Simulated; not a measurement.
Crystal: KTaO3.

```
Ta K O
1.0
     3.98830    0.00000    0.00000
     0.00000    3.98830    0.00000
     0.00000    0.00000    3.98830
Ta K O
1 1 3
Direct
  0.00000 0.00000 0.00000
  0.50000 0.50000 0.50000
  0.00000 0.00000 0.50000
  0.00000 0.50000 0.00000
  0.50000 0.00000 0.00000
```

Program: an electronic-structure code. Alike in all runs: potentials or basis all-electron LAPW, scalar-relativistic; no spin polarisation; cell as given; k mesh 7 × 7 × 7; smearing fermi-dirac 0.05 eV.

Question: Order these runs on this cell by their pressure, lowest first.
A. level LDA; cutoff (eV) 432; basis error allowed 0.002 eV/atom
B. level r2SCAN; cutoff (eV) 432; basis error allowed 0.002 eV/atom
C. level PBE; cutoff (eV) 467; basis error allowed 0.001 eV/atom

Answer: A (-5.5 GPa), B (0.3 GPa), C (5.5 GPa).

Not every run made on this cell is shown here.

Run times: 3 timed runs behind this (inputs of 5 atoms) took 15 to 30 s of wall time each, on 4 threads of Intel Xeon at 2.5 GHz (Skylake/Cascade Lake) or Intel Xeon at 2.7 GHz. The hosts were shared, so the times are rough. The program was a development build.
